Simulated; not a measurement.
Crystal: TaF3.

```
Ta F
1.0
     3.90120    0.00000    0.00000
     0.00000    3.90120    0.00000
     0.00000    0.00000    3.90120
Ta F
1 3
Direct
  0.00000 0.00000 0.00000
  0.00000 0.00000 0.50000
  0.00000 0.50000 0.00000
  0.50000 0.00000 0.00000
```

- Program: an electronic-structure code
- Task: relaxation of cell and atoms
- Functional: revPBE
- Dispersion: D4
- Potentials or basis: built-in PAW
- Cutoff: 420 eV (not typed: the program's choice for these potentials)
- k mesh: 7 × 7 × 7
- Occupations: fermi-dirac, width 0.05 eV
- Spin: no spin polarisation

At the start: volume 14.84 Å³/atom.

How do energy, volume and symmetry change on relaxing?

It ends after 10 steps and the volume is 17.64 Å³/atom (+18.8 %); space group Pm-3m (No. 221, to 0.05 Å).

Step by step:
```tsv
step	energy change (eV)	largest force (eV/Å)	volume (Å³)
1	0.0000	0.0000	59.37
2	-0.6796	0.0000	67.98
3	-0.6851	0.0000	68.97
4	-0.6848	0.0000	69.15
5	-0.7698	0.0000	69.15
6	-0.7749	0.0000	70.27
7	-0.7744	0.0000	70.52
8	-0.7792	0.0000	70.52
9	-0.7791	0.0000	70.56
10	-0.7792	0.0000	70.56
```

Final structure:
```
CELL_PARAMETERS angstrom
4.13221 0.00000 0.00000
0.00000 4.13221 0.00000
0.00000 0.00000 4.13221
ATOMIC_POSITIONS crystal
Ta 0.00000 0.00000 0.00000
F 0.00000 0.00000 0.50000
F 0.00000 0.50000 0.00000
F 0.50000 0.00000 0.00000
```

Caveat: the volume moved by over 15 %; the plane-wave basis is chosen anew once the cell has moved, so the energies of steps on either side of that aren't comparable; the pressure holds a Pulay correction of +0.5 GPa for the finite cutoff; the volume moved by +19 % from the deposited cell, more than functionals usually miss; pairwise dispersion overbinds metals, which lowers pressure and volume; the PAW data sets come from PBE, with cores solved anew for the run's functional, which leaves a small shift of forces and pressure.

A run of the revPBE+D4 cell relaxation behind this (4 atoms in its input) took 16 s of wall time on one thread of Intel Xeon at 2.3 GHz, with a peak memory of 0.37 GiB. Command: `dft run input.yaml --threads 1 --pin off --max-ram 3584MiB --backend cpu --events-out ev --progress --plain --runs-dir out`. The host was shared with other jobs. The program was a development build.
